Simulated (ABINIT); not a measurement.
NbRu, 2 atoms in the cell. Symmetry: C2/m, No. 12, monoclinic system. Conventional cell: a = 4.658 Å, b = 3.274 Å, c = 4.237 Å, α = 90.00°, β = 90.20°, γ = 90.00°. Ru (site symmetry 2/m) is surrounded by 4 Nb at 2.68 Å and 4 Ru at 2.85 Å. Around Nb (site symmetry 2/m) lie 4 Ru at 2.68 Å and 4 Nb at 2.85 Å. The cell comes from a database or a generator and needn't be the stable form of this composition.

```yaml
Program: ABINIT 10.8.3 (patched build)
Task: single point
Functional: PBE
Potentials_or_basis: JTH PAW PBE v2.0
Cutoff: 435 eV
k_mesh: 10 × 10 × 6
Occupations: fermi-dirac, width 0.05 eV
Spin: no spin polarisation
Fine-grid_cutoff: 870.764 eV
```

Potentials or basis: JTH PAW PBE v2.0.

Command:

```bash
$ abinit run.abi > log 2>&1
```

Hardware: 1 thread of Arm Neoverse N1 (shared host).

Task: Estimate the wall time of this run.

Result: Run time: 110 s on 1 thread of Arm Neoverse N1, on a shared host, peak memory 0.16 GiB. Counts: scf iterations 13, mpi ranks 1, k points 172, bands 19, plane waves 680.
